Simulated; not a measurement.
This input for LaRhSi₃ was spoiled on purpose:

```yaml
crystal:
  lattice:
    - [-2.1429765066, 2.1429765066, 4.938246811]
    - [2.1429765066, -2.1429765066, 4.938246811]
    - [2.1429765066, 2.1429765066, -4.938246811]
  atoms:
    - { symbol: La, position: [0.9999815815, 0.9999815815, 0.0] }
    - { symbol: Rh, position: [0.6542484496, 0.6542484496, 0.0] }
    - { symbol: Si, position: [0.4111947692, 0.4111947692, 0.0] }
    - { symbol: Si, position: [0.2622870949, 0.7622870949, 0.5] }
    - { symbol: Si, position: [0.7622870949, 0.2622870949, 0.5] }
basis:
  ecutwfc: 420
  ecutrho_ratio: 0
kpoints:
  mp_grid: { grid: [10, 10, 10] }
hamiltonian:
  xc: pbe
scf:
  occupations: { method: gaussian, width: 0.05 }
  max_iter: 80
output:
  forces: true
  stress: true
```

Launched as:
```sh
dft run input.yaml --threads 4 --pin off --max-ram 7168MiB --backend cpu --events-out ev --progress --plain --runs-dir out
```

What is wrong with it?

A density cutoff under the waves'. Against the sound input: basis.ecutrho_ratio: 4 → 0 (the cap on iterations is only a precaution).

What the program printed:

```
Error: invalid value for `basis.ecutrho_ratio`: must be in [1, 1024]; got 0
```

The input was refused before any iteration. Cost: 0.05 s on 4 threads of Arm Neoverse V2, on a shared host, peak memory 0.08 GiB. The run before the change (PBE, 420 eV, 10×10×10 mesh) gave:

| run | P (GPa) | gap on the mesh (eV) | cell moment (μB) | largest force component (eV/Å) |
| --- | --- | --- | --- | --- |
| sound | 0.0 | metal | – | 0.003 |

The chain of runs began from a structure of the Materials Project database, expanded in volume; all values here are this work's own. Such entries can be computed or ordered models and not known phases.
